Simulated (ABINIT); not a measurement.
# HgSe (F-43m) in ABINIT: a series of runs

The runs below take HgSe through single point, relaxation of cell and atoms, with LDA.

Everything below comes from runs of ABINIT 10.8.3 (patched build). Logs are shortened: lines on timing, memory, paths and dates and some standing lists are left out, and cuts for length are marked. The log counts tension as positive stress, the text compression.

### Step 1. Starting point

It takes space group F-43m (No. 216, cubic). The conventional cell has a = 6.078 Å, b = 6.078 Å, c = 6.078 Å, α = 90.00°, β = 90.00°, γ = 90.00°. Hg (site symmetry -43m) has 4 Se at 2.63 Å as nearest neighbours. Se (site symmetry -43m) is surrounded by 4 Hg at 2.63 Å.

### Step 2. Single point, LDA

run.abi

```
# Pseudopotentials
pp_dirpath "./"
pseudos "Hg.LDA_PW-JTH.xml, Se.LDA_PW-JTH.xml"

# Structure
acell 3*1.0 Angstrom
rprim
     0.0000000000     3.0390000000     3.0390000000
     3.0390000000     0.0000000000     3.0390000000
     3.0390000000     3.0390000000     0.0000000000
ntypat 2
znucl 80 34
natom 2
typat 1 2
xred
     0.0000000000     0.0000000000     0.0000000000
     0.7500000000     0.7500000000     0.7500000000

# Plane-wave basis
ecut 408.170794 eV
pawecutdg 30.0

# k points
kptopt 1
ngkpt 6 6 6
nshiftk 1
shiftk 0.0 0.0 0.0

# Exchange and correlation
ixc 7

# Bands and occupations
nband 13
occopt 3
tsmear 0.00183747

# SCF cycle
nstep 100
tolvrs 1.0e-9

# Output
iomode 3
prtwf 0
prtden 0
prteig 0
prtebands 0
enunit 2
```

Potentials or basis: JTH PAW LDA v2.0.

Command:

```sh
abinit run.abi > log 2>&1
```

run.abo:

```text
.Version 10.8.3 of ABINIT
 Symmetries : space group F-4 3 m (#216); Bravais cF (face-center cubic)
================================================================================
 Values of the parameters that define the memory need of the present run
     intxc =       0    ionmov =       0      iscf =      17    lmnmax =      18
     lnmax =       6     mgfft =      30  mpssoang =       3    mqgrid =    3001
     natom =       2  nloc_mem =       2    nspden =       1   nspinor =       1
    nsppol =       1      nsym =      24    n1xccc =       1    ntypat =       2
    occopt =       3   xclevel =       1
       mpw =        1064          nfft =       27000          nkpt =          16
 PAW method is used; the additional fine FFT grid is defined by:
   mgfftf=        45    nfftf =     91125
================================================================================
================================================================================

--------------------------------------------------------------------------------
------------- Echo of variables that govern the present computation ------------
--------------------------------------------------------------------------------
 -outvars: echo values of preprocessed input variables --------
            acell      1.8897261259E+00  1.8897261259E+00  1.8897261259E+00 Bohr
              amu      2.00590000E+02  7.89600000E+01
             ecut      1.50000000E+01 Hartree
           enunit           2
              ixc           7
         kptrlatt        6    0    0      0    6    0      0    0    6
          kptrlen      4.87299332E+01
            natom           2
            nband          13
            ngfft          30      30      30
          ngfftdg          45      45      45
             nkpt          16
            nstep         100
             nsym          24
           ntypat           2
           occopt           3
        pawecutdg      3.00000000E+01 Hartree
           prtden           0
        prtebands           0
           prteig           0
            prtwf           0
            rprim      0.0000000000E+00  3.0390000000E+00  3.0390000000E+00
                       3.0390000000E+00  0.0000000000E+00  3.0390000000E+00
                       3.0390000000E+00  3.0390000000E+00  0.0000000000E+00
          spgroup         216
           tolvrs      1.00000000E-09
           tsmear      1.83747000E-03 Hartree
            typat      1  2
           useylm           1
           xangst      0.0000000000E+00  0.0000000000E+00  0.0000000000E+00
                       4.5585000000E+00  4.5585000000E+00  4.5585000000E+00
            xcart      0.0000000000E+00  0.0000000000E+00  0.0000000000E+00
                       8.6143165450E+00  8.6143165450E+00  8.6143165450E+00
             xred      0.0000000000E+00  0.0000000000E+00  0.0000000000E+00
                       7.5000000000E-01  7.5000000000E-01  7.5000000000E-01
            znucl       80.00000   34.00000

================================================================================

 chkinp: Checking input parameters for consistency.

================================================================================
== DATASET  1 ==================================================================

--- !DatasetInfo
iteration_state: {dtset: 1, }
dimensions: {natom: 2, nkpt: 16, mband: 13, nsppol: 1, nspinor: 1, nspden: 1, mpw: 1064, }
cutoff_energies: {ecut:  15.0, pawecutdg:  30.0, }
electrons: {nelect:   1.80000000E+01, charge:   0.00000000E+00, occopt:   3.00000000E+00, tsmear:   1.83747000E-03, }
meta: {optdriver: 0, ionmov: 0, optcell: 0, iscf: 17, paral_kgb: 0, }
...

 Exchange-correlation functional for the present dataset will be:
  LDA: Perdew-Wang 92 LSD fit to Ceperley-Alder data - ixc=7
  J.P.Perdew and Y.Wang, PRB 45, 13244 (1992)

 Real(R)+Recip(G) space primitive vectors, cartesian coordinates (Bohr,Bohr^-1):
 R(1)=  0.0000000  5.7428777  5.7428777  G(1)= -0.0870644  0.0870644  0.0870644
 R(2)=  5.7428777  0.0000000  5.7428777  G(2)=  0.0870644 -0.0870644  0.0870644
 R(3)=  5.7428777  5.7428777  0.0000000  G(3)=  0.0870644  0.0870644 -0.0870644
 Unit cell volume ucvol=  3.7880761E+02 bohr^3
 Angles (23,13,12)=  6.00000000E+01  6.00000000E+01  6.00000000E+01 degrees

 Coarse grid specifications (used for wave-functions):

 getcut: wavevector=  0.0000  0.0000  0.0000  ngfft=  30  30  30
         ecut(hartree)=     15.000   => boxcut(ratio)=   2.12104

 Fine grid specifications (used for densities):

 getcut: wavevector=  0.0000  0.0000  0.0000  ngfft=  45  45  45
         ecut(hartree)=     30.000   => boxcut(ratio)=   2.19726

--- Pseudopotential description ------------------------------------------------
- pspini: atom type   1  psp file is ./Hg.LDA_PW-JTH.xml
 Pseudopotential format is: paw10
 basis_size (lnmax)=  6 (lmn_size= 18), orbitals=   0   0   1   1   2   2
 Spheres core radius: rc_sph= 2.40020299
 Shapefunction is SIN type: shapef(r)=[sin(pi*r/rshp)/(pi*r/rshp)]**2
 Radius for shape functions =  2.25617906
 Compensation charge density is not taken into account in XC energy/potential

- pspini: atom type   2  psp file is ./Se.LDA_PW-JTH.xml
 Pseudopotential format is: paw10
 basis_size (lnmax)=  4 (lmn_size=  8), orbitals=   0   0   1   1
 Spheres core radius: rc_sph= 2.21132333
 Shapefunction is BESSEL type: shapef(r,l)=aa(1,l)*jl(q(1,l)*r)+aa(2,l)*jl(q(2,l)*r)
 Radius for shape functions =  2.00656599
 Compensation charge density is not taken into account in XC energy/potential

   1.30252869E+03                                ecore*ucvol(ha*bohr**3)
--------------------------------------------------------------------------------

================================================================================

--- !BeginCycle
iteration_state: {dtset: 1, }
solver: {iscf: 17, nstep: 100, nline: 4, wfoptalg: 10, }
tolerances: {tolvrs: 1.00E-09, }
...

     iter   Etot(hartree)      deltaE(h)  residm     nres2
 ETOT  1  -51.973214411743    -5.197E+01 5.629E-02 7.462E+00
 ETOT  2  -52.121219686149    -1.480E-01 3.252E-03 8.857E+00
 ETOT  3  -52.080483175408     4.074E-02 7.218E-04 2.977E+00
 ETOT  4  -52.073062920069     7.420E-03 9.893E-04 1.006E-01
 ETOT  5  -52.076945136417    -3.882E-03 1.650E-04 5.928E-01
 ETOT  6  -52.075724144568     1.221E-03 6.430E-05 2.941E-01
 ETOT  7  -52.074886745394     8.374E-04 1.384E-04 1.179E-03
 ETOT  8  -52.075270787487    -3.840E-04 1.848E-05 5.711E-02
 ETOT  9  -52.075243614023     2.717E-05 6.605E-06 3.094E-02
 ETOT 10  -52.075206408688     3.721E-05 3.149E-06 2.105E-02
 ETOT 11  -52.075155580296     5.083E-05 3.877E-06 1.541E-03
 ETOT 12  -52.075165440510    -9.860E-06 1.170E-06 9.656E-04
 ETOT 13  -52.075164874562     5.659E-07 6.598E-07 4.727E-05
 ETOT 14  -52.075168212299    -3.338E-06 2.554E-07 1.074E-03
 ETOT 15  -52.075165248070     2.964E-06 1.687E-07 8.851E-05
 ETOT 16  -52.075165517069    -2.690E-07 5.570E-08 9.520E-05
 ETOT 17  -52.075168577801    -3.061E-06 2.007E-07 1.252E-03
 ETOT 18  -52.075166548464     2.029E-06 6.370E-08 6.819E-04
 ETOT 19  -52.075165269021     1.279E-06 4.624E-08 1.499E-04
 ETOT 20  -52.075165109442     1.596E-07 2.177E-08 1.015E-06
 ETOT 21  -52.075165254242    -1.448E-07 8.199E-09 1.371E-05
 ETOT 22  -52.075165211651     4.259E-08 4.608E-09 1.313E-07
 ETOT 23  -52.075165216109    -4.459E-09 9.577E-10 1.810E-08
 ETOT 24  -52.075165217347    -1.237E-09 2.436E-10 3.980E-07
 ETOT 25  -52.075165216378     9.684E-10 7.755E-11 5.141E-08
 ETOT 26  -52.075165216468    -8.959E-11 1.180E-10 6.654E-08
 ETOT 27  -52.075165216420     4.780E-11 3.203E-11 3.736E-08
 ETOT 28  -52.075165216338     8.220E-11 1.207E-11 3.294E-09
 ETOT 29  -52.075165216381    -4.343E-11 2.050E-12 2.208E-09
 ETOT 30  -52.075165216378     3.531E-12 1.993E-12 8.627E-10

 At SCF step   30       nres2   =  8.63E-10 < tolvrs=  1.00E-09 =>converged.

 Cartesian components of stress tensor (hartree/bohr^3)
  sigma(1 1)=  1.23916472E-05  sigma(3 2)=  0.00000000E+00
  sigma(2 2)=  1.23916472E-05  sigma(3 1)=  0.00000000E+00
  sigma(3 3)=  1.23916472E-05  sigma(2 1)=  0.00000000E+00

--- !ResultsGS
iteration_state: {dtset: 1, }
comment   : Summary of ground state results
lattice_vectors:
- [  0.0000000,   5.7428777,   5.7428777, ]
- [  5.7428777,   0.0000000,   5.7428777, ]
- [  5.7428777,   5.7428777,   0.0000000, ]
lattice_lengths: [   8.12166,    8.12166,    8.12166, ]
lattice_angles: [ 60.000,  60.000,  60.000, ] # degrees, (23, 13, 12)
lattice_volume:   3.7880761E+02
convergence: {deltae:  3.531E-12, res2:  8.627E-10, residm:  1.993E-12, diffor: null, }
etotal    :  -5.20751652E+01
entropy   :   0.00000000E+00
fermie    :   4.32445472E-02
cartesian_stress_tensor: # hartree/bohr^3
- [  1.23916472E-05,   0.00000000E+00,   0.00000000E+00, ]
- [  0.00000000E+00,   1.23916472E-05,   0.00000000E+00, ]
- [  0.00000000E+00,   0.00000000E+00,   1.23916472E-05, ]
pressure_GPa:  -3.6457E-01
xred      :
- [  0.0000E+00,   0.0000E+00,   0.0000E+00, Hg]
- [  7.5000E-01,   7.5000E-01,   7.5000E-01, Se]
cartesian_forces: # hartree/bohr
- [ -0.00000000E+00,  -0.00000000E+00,  -0.00000000E+00, ]
- [ -0.00000000E+00,  -0.00000000E+00,  -0.00000000E+00, ]
force_length_stats: {min:   0.00000000E+00, max:   0.00000000E+00, mean:   0.00000000E+00, }
...

 Integrated electronic density in atomic spheres:
 ------------------------------------------------
 Atom  Sphere_radius  Integrated_density
    1        2.40020          9.95767921
    2        2.21132          3.92238445

================================================================================

 ----iterations are completed or convergence reached----

 Mean square residual over all n,k,spin=   19.815E-14; max=  19.934E-13
 reduced coordinates (array xred) for    2 atoms
       0.000000000000      0.000000000000      0.000000000000
       0.750000000000      0.750000000000      0.750000000000
 rms dE/dt=  0.0000E+00; max dE/dt=  0.0000E+00; dE/dt below (all hartree)
    1       0.000000000000      0.000000000000      0.000000000000
    2       0.000000000000      0.000000000000      0.000000000000

 cartesian coordinates (angstrom) at end:
    1      0.00000000000000     0.00000000000000     0.00000000000000
    2      4.55850000000000     4.55850000000000     4.55850000000000

 cartesian forces (hartree/bohr) at end:
    1     -0.00000000000000    -0.00000000000000    -0.00000000000000
    2     -0.00000000000000    -0.00000000000000    -0.00000000000000
 frms,max,avg= 0.0000000E+00 0.0000000E+00   0.000E+00  0.000E+00  0.000E+00 h/b

 cartesian forces (eV/Angstrom) at end:
    1     -0.00000000000000    -0.00000000000000    -0.00000000000000
    2     -0.00000000000000    -0.00000000000000    -0.00000000000000
 frms,max,avg= 0.0000000E+00 0.0000000E+00   0.000E+00  0.000E+00  0.000E+00 e/A
 length scales=  1.889726125908  1.889726125908  1.889726125908 bohr
              =  1.000000000000  1.000000000000  1.000000000000 angstroms
 Fermi (or HOMO) energy (hartree) =   0.04324   Average Vxc (hartree)=  -0.34347
 Eigenvalues (hartree) for nkpt=  16  k points:
 kpt#   1, nband= 13, wtk=  0.00463, kpt=  0.0000  0.0000  0.0000 (reduced coord)
  -0.45634   -0.22219   -0.22219   -0.22219   -0.19456   -0.19456   -0.00095    0.04188
   0.04188    0.04188    0.23983    0.23983    0.23983
      occupation numbers for kpt#   1
   2.00000    2.00000    2.00000    2.00000    2.00000    2.00000    2.00000    1.35595
   1.35595    1.35595    0.00000    0.00000    0.00000
 prteigrs : prtvol=0 or 1, do not print more k-points.

 Fermi (or HOMO) energy (eV) =   1.17674   Average Vxc (eV)=  -9.34634
 Eigenvalues (   eV  ) for nkpt=  16  k points:
 kpt#   1, nband= 13, wtk=  0.00463, kpt=  0.0000  0.0000  0.0000 (reduced coord)
 -12.41772   -6.04606   -6.04606   -6.04606   -5.29438   -5.29438   -0.02590    1.13952
   1.13952    1.13952    6.52620    6.52620    6.52620
 prteigrs : prtvol=0 or 1, do not print more k-points.

--- !EnergyTerms
iteration_state     : {dtset: 1, }
comment             : Components of total free energy in Hartree
kinetic             :  1.39444849740776E+01
hartree             :  1.20304214383332E+01
xc                  : -9.51332894069216E+00
Ewald energy        : -4.09530727763868E+01
psp_core            :  3.43849660560893E+00
local_psp           : -3.43560209264152E+01
PAW spherical_terms :  3.33385313421483E+00
internal            : -5.20751664912596E+01
'-kT*entropy'       : -3.62745010923460E-05
total_energy        : -5.20752027657607E+01
total_energy_eV     : -1.41703845629689E+03
...

--- !EnergyTermsDC
iteration_state     : {dtset: 1, }
comment             : '"Double-counting" decomposition of free energy'
band_energy         : -3.24027878678540E+00
Ewald energy        : -4.09530727763868E+01
psp_core            :  3.43849660560893E+00
xc_dc               : -1.39887271207728E+01
PAW spherical_terms :  2.66845313645924E+00
internal            : -5.20751289418768E+01
'-kT*entropy'       : -3.62745010923460E-05
total_energy_dc     : -5.20751652163779E+01
total_energy_dc_eV  : -1.41703743452613E+03
...

--- !EnergyTermsWithPAWCore
iteration_state     : {dtset: 1, }
comment             : 'Components of total free energy, including PAW core contributions'
Total energy        : -2.20389664562482E+04
Total energy DC     : -2.20389664186988E+04
Total energy (eV)   : -5.99710828703189E+05
Total energy DC (eV): -5.99710827681418E+05
...

 Cartesian components of stress tensor (hartree/bohr^3)
  sigma(1 1)=  1.23916472E-05  sigma(3 2)=  0.00000000E+00
  sigma(2 2)=  1.23916472E-05  sigma(3 1)=  0.00000000E+00
  sigma(3 3)=  1.23916472E-05  sigma(2 1)=  0.00000000E+00

-Cartesian components of stress tensor (GPa)         [Pressure= -3.6457E-01 GPa]
- sigma(1 1)=  3.64574847E-01  sigma(3 2)=  0.00000000E+00
- sigma(2 2)=  3.64574847E-01  sigma(3 1)=  0.00000000E+00
- sigma(3 3)=  3.64574847E-01  sigma(2 1)=  0.00000000E+00

== END DATASET(S) ==============================================================
================================================================================

 -outvars: echo values of variables after computation  --------
            acell      1.8897261259E+00  1.8897261259E+00  1.8897261259E+00 Bohr
           etotal     -5.2075165216E+01
            fcart     -0.0000000000E+00 -0.0000000000E+00 -0.0000000000E+00
                      -0.0000000000E+00 -0.0000000000E+00 -0.0000000000E+00
            rprim      0.0000000000E+00  3.0390000000E+00  3.0390000000E+00
                       3.0390000000E+00  0.0000000000E+00  3.0390000000E+00
                       3.0390000000E+00  3.0390000000E+00  0.0000000000E+00
           strten      1.2391647183E-05  1.2391647183E-05  1.2391647183E-05
                       0.0000000000E+00  0.0000000000E+00  0.0000000000E+00
           xangst      0.0000000000E+00  0.0000000000E+00  0.0000000000E+00
                       4.5585000000E+00  4.5585000000E+00  4.5585000000E+00
             xred      0.0000000000E+00  0.0000000000E+00  0.0000000000E+00
                       7.5000000000E-01  7.5000000000E-01  7.5000000000E-01
 Calculation completed.
```

Wall time 17 s (1 thread of Arm Neoverse V1, shared host); peak memory 0.09 GiB.

What came out:

```yaml
Free_energy: -1417.0374 eV
Band_gap_on_the_k_mesh: none (metal or under the smearing width)
Valence_electrons_inside_the_program's_atomic_spheres: Hg 9.96; Se 3.92
```

Levels at points of the mesh, in eV from the Fermi level:
```
           k point  band 5  band 6  band 7  band 8  band 9  band 10  band 11  band 12  band 13
(0.00, 0.00, 0.00)   -6.47   -6.47   -1.20   -0.04   -0.04    -0.04     5.35     5.35     5.35
(0.50, 0.00, 0.00)   -6.42   -6.15   -5.66   -1.03   -1.03     0.90     6.12     6.12     6.75
(0.50, 0.50, 0.00)   -6.35   -6.11   -5.21   -2.38   -2.38     2.62     2.76     8.20     9.68
```

Caveat: the cutoff is too short for stress, so the log's stress isn't used.

### Step 3. Relaxation of cell and atoms, LDA

run.abi

```
pp_dirpath "./"
pseudos "Hg.LDA_PW-JTH.xml, Se.LDA_PW-JTH.xml"

acell 8.1216555201 8.1216555201 8.1216555201
rprim
     0.0000000000     0.7071067812     0.7071067812
     0.7071067812     0.0000000000     0.7071067812
     0.7071067812     0.7071067812     0.0000000000
ntypat 2
znucl 80 34
natom 2
typat 1 2
chkprim 0
chksymtnons 0
tolsym 1.0e-6
xred
            0.0            0.0            0.0
            3/4            3/4            3/4

ecut 20.0
pawecutdg 40.0
ecutsm 0.5

kptopt 1
ngkpt 6 6 6
nshiftk 1
shiftk 0.0 0.0 0.0

ixc 7

nband 13
occopt 3
tsmear 0.05 eV

nstep 80
tolvrs 1.0e-10

iomode 3
prteig 0
prtebands 0
prtwf 0
prtden 0

ionmov 2
optcell 2
ntime 50
tolmxf 2.0e-5
dilatmx 1.08
```

Potentials or basis: JTH PAW LDA v2.0.

Command:

```sh
abinit run.abi > log 2>&1
```

Run time: 61 s. Hardware: 1 thread of Arm Neoverse V1, shared host; peak memory 0.12 GiB.

The run converged. Its results:

```yaml
Free_energy: -1417.0473 eV
Relaxed_volume: 27.99 Å³/atom
Relaxed_cell: a = 4.294 Å, b = 4.294 Å, c = 4.294 Å, α = 60.00°, β = 60.00°, γ = 60.00°
Space_group_after_relaxing_to_0.05_Å: F-43m (No. 216)
Energy_gained_by_relaxing: 0.0 meV/atom
Ionic_steps: 3
Pressure_after_relaxing: 0.0 GPa
Band_gap_on_the_k_mesh: none (metal or under the smearing width)
```

Final structure:
```
CELL_PARAMETERS angstrom
0.00000 3.03605 3.03605
3.03605 0.00000 3.03605
3.03605 3.03605 0.00000
ATOMIC_POSITIONS crystal
Hg 0.00000 0.00000 0.00000
Se 0.75000 0.75000 0.75000
```

The run has no spin-orbit coupling, so splittings on Hg are missing.

### Step 4. Relaxation of cell and atoms, LDA

run.abi

```
# Pseudopotentials
pp_dirpath "./"
pseudos "Hg_sc.hgh, Se.hgh"

# Structure
acell 3*1.0
rprim
     0.0000000000     5.7428776927     5.7428776927
     5.7428776927     0.0000000000     5.7428776927
     5.7428776927     5.7428776927     0.0000000000
ntypat 2
znucl 80 34
natom 2
typat 1 2
chkprim 0
chksymtnons 0
tolsym 1.0e-6
xred
            0.0            0.0            0.0
            3/4            3/4            3/4

# Plane-wave basis
ecut 625.861884 eV
ecutsm 0.5

# k points
kptopt 1
ngkpt 6 6 6
nshiftk 1
shiftk 0.0 0.0 0.0

# Exchange and correlation
ixc 7

# Bands and occupations
nband 13
occopt 3
tsmear 0.05 eV

# SCF cycle
nstep 80
tolvrs 1.0e-12

# Output
iomode 3
prteig 0
prtebands 0
prtwf 0
prtden 0

# Relaxation
ionmov 2
optcell 2
ntime 50
tolmxf 2.0e-5
dilatmx 1.08
```

Potentials or basis: HGH LDA semicore.

Command:

```sh
abinit run.abi > log 2>&1
```

Run time: 51 s. Hardware: 1 thread of Intel Xeon Platinum 8488C (Sapphire Rapids), shared host; peak memory 0.08 GiB.

Results (log left out):

```
Free energy            : -1379.2823 eV
Band gap on the k mesh : none (metal or under the smearing width)
```

Caveat: the cutoff is too short for stress, so the log's stress isn't used; HGH potentials are hard and often keep d shells in the core, so these values are rough.

[end of part 1 of 2]
